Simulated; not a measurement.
The system is RbBH4.

```xyz
6
Lattice="0.0000 3.4532 3.4532 3.4532 0.0000 3.4532 3.4532 3.4532 0.0000" Properties=species:S:1:pos:R:3 pbc="T T T"
Rb    0.0000    0.0000    0.0000
B     3.4532    3.4532    3.4532
H     2.7459    4.1606    4.1606
H     2.7459    2.7459    2.7459
H     4.1606    4.1606    2.7459
H     4.1606    2.7459    4.1606
```

The cell comes from a database or a generator and needn't be the stable form of this composition.

| Property | Result |
| --- | --- |
| Program | unnamed code |
| Task | single point |
| Functional | PBE |
| Potentials or basis | built-in PAW |
| Cutoff | 420 eV (not typed: the program's choice for these potentials) |
| k mesh | 7 × 7 × 7 |
| Occupations | fermi-dirac, width 0.05 eV |
| Spin | no spin polarisation |

On this cell: pressure 1.0 GPa; largest force 0.080 eV/Å; band gap on the k mesh 6.11 eV, indirect (least direct gap 6.21 eV).

The same run follows on a disturbed copy (atoms moved at random, drawn with an rms of 0.05 Å):

```
Rb B H
1.0
     0.00000    3.45324    3.45324
     3.45324    0.00000    3.45324
     3.45324    3.45324    0.00000
Rb B H
1 1 4
Direct
  0.99793 0.00923 0.99872
  0.49748 0.49990 0.50404
  0.80893 0.39312 0.38810
  0.40282 0.38910 0.39688
  0.40518 0.39815 0.80037
  0.39977 0.80919 0.40111
```

Problem. What does the disturbed cell give?

Solution. The energy moves by +6.5 meV/atom; pressure 1.0 GPa; largest force 1.320 eV/Å; band gap on the k mesh 5.84 eV, indirect (least direct gap 6.03 eV).

Forces on the atoms (eV/Å):
```
Rb  -0.049  0.025 -0.033
B   -1.017 -0.566  0.623
H    0.279 -0.010 -0.044
H    0.368  0.017  0.119
H    0.525  0.566 -0.558
H   -0.105 -0.032 -0.107
```

Stress tensor (GPa, compression positive):
```
 0.49  0.69 -0.97
 0.69  1.43 -0.75
-0.97 -0.75  1.08
```

Caveats: odd divisions of the mesh miss points on the zone boundary, where band edges often lie, so the gap on the mesh can be too wide.

A k mesh can miss the band edges.

Cost: of two timed runs behind this (PBE single point; inputs of 6 atoms), the shorter took 0.9 s of wall time and the longer 4.1 s, on 2 threads of Intel Xeon Platinum 8581C (Emerald Rapids). Launch command: `dft run input.yaml --threads 2 --pin off --max-ram 5120MiB --backend cpu --events-out ev --progress --plain --runs-dir out`. The hosts were shared with other jobs. The program was a development build.
